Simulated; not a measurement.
Runs of the program on CoPtO2. It takes space group R-3m (No. 166, trigonal). Conventional cell: a = 2.825 Å, b = 2.825 Å, c = 17.818 Å, α = 90.00°, β = 90.00°, γ = 120.00°. Around Pt (site symmetry -3m) lie 2 O at 2.00 Å. Co (site symmetry -3m) has 6 O at 1.90 Å as nearest neighbours. Around O (site symmetry 3m) lie 3 Co at 1.90 Å and 1 Pt at 2.00 Å. The cell is a database's computed one.

| spin | fixed moment (μB) | pressure (GPa) | moment (μB) | largest force (eV/Å) |
| --- | --- | --- | --- | --- |
| collinear, ferromagnetic start | 1.5 | 14.3 | 1.50 | 0.70 |
| collinear, ferromagnetic start | 1.0 | 11.2 | 1.00 | 0.32 |
| collinear, ferromagnetic start | 2.0 | (b) | 2.00 | 1.21 |
| collinear, program default start | 0.0 | 6.6 | 0.00 | 0.06 |
| collinear, ferromagnetic start | 0.5 | 8.3 | 0.50 | 0.07 |
| collinear, ferromagnetic start | 4.0 | 29.3 | 4.00 | 2.92 |
| collinear, ferromagnetic start | 2.5 | 20.7 | 2.50 | (a) |
| collinear, ferromagnetic start | 3.0 | 23.6 | 3.00 | (c) |

Alike in all rows: task single point; level PBE; potentials or basis built-in PAW; cell as given; k mesh 9 × 9 × 9; cutoff (eV) 420; smearing fermi-dirac 0.05 eV.

Problem. Estimate the missing entries.

Solution. (a) 1.75; (b) 17.6; (c) 2.28.

Caveats: the total moment is fixed, so each spin has its own Fermi level; the thresholds are loose for stress; a cell with one magnetic atom can't hold antiferromagnetic order, which such compounds often take (some runs); forces of over 1 eV/Å show positions far from the minimum, so gaps and moduli don't describe the material at rest (some runs); the pressure on the cell as given is tens of GPa (some runs).

Run times: 8 timed runs behind this (PBE single point; inputs of 4 atoms) took 4.3 to 13 s of wall time each (median 8.8 s), on 2 threads of Arm Neoverse V1. Launch command: `dft run input.yaml --threads 2 --pin off --max-ram 5632MiB --backend cpu --events-out ev --progress --plain --runs-dir out`. The hosts were shared, so the times are rough. The program was a development build.
